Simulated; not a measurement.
# Ca₂Sb: do energies and stresses tell the same story?

Method: DFT PBE, scalar-relativistic, plane waves, PAW.

Plane waves to 420 eV, a k mesh through Γ of 10×10×10 on the computed 6-atom cell and Gaussian smearing (0.10 eV); no spin polarisation.

Relaxed cell: I4/mmm, a = 4.777 Å, b = 4.777 Å, c = 16.743 Å, α = 90.00°, β = 90.00°, γ = 90.00°, 6 atoms in the primitive cell. Whether it is the stable form of this composition wasn't checked.

Energies at zero smearing and pressures from the stress tensor, at volumes with shape and atoms relaxed:
```tsv
V (Å³/atom)	E − E(first) (meV/atom)	P (GPa)
29.933	0.00	2.40
30.888	-10.54	1.12
31.843	-13.97	0.02
32.799	-11.24	-0.94
33.754	-3.18	-1.77
```

**Question.** Check P = −dE/dV between neighbouring volumes, and get the bulk modulus from the pressures alone.

**Answer.** With 1 eV/Å³ = 160.2 GPa:
```json
{"middle V (Å³/atom)": "30.410", "−ΔE/ΔV (GPa)": "1.768", "mean P (GPa)": "1.763"}
{"middle V (Å³/atom)": "31.366", "−ΔE/ΔV (GPa)": "0.575", "mean P (GPa)": "0.570"}
{"middle V (Å³/atom)": "32.321", "−ΔE/ΔV (GPa)": "-0.457", "mean P (GPa)": "-0.462"}
{"middle V (Å³/atom)": "33.276", "−ΔE/ΔV (GPa)": "-1.351", "mean P (GPa)": "-1.352"}
```

The two differ by 0.01 GPa at most. The mean of two end pressures misses the average over a step by about ΔV² P″/12, up to 0.01 GPa here; with that taken off 0.02 GPa remains. Around V = 31.843 Å³/atom, the two neighbours give B = −V ΔP/ΔV = 31.843 × 2.06 / 1.911 = 34.4 GPa, against B0 = 34.2 GPa from the Birch–Murnaghan fit of the energies.

Wall-clock times with 6 atoms in the input, where recorded: PBE cell relaxation, 2 min; PBE fixed-volume relaxation (4 runs), 2 to 3 min each; PBE single point, 4.5 min. They ran on one thread of Intel Xeon 6975P-C (Granite Rapids). Launch command: `dft run input.yaml --threads 1 --pin off --max-ram 2560MiB --backend cpu --events-out ev --progress --plain --runs-dir out`. This isn't a like-for-like benchmark. The hosts were shared, and the program was a development build.
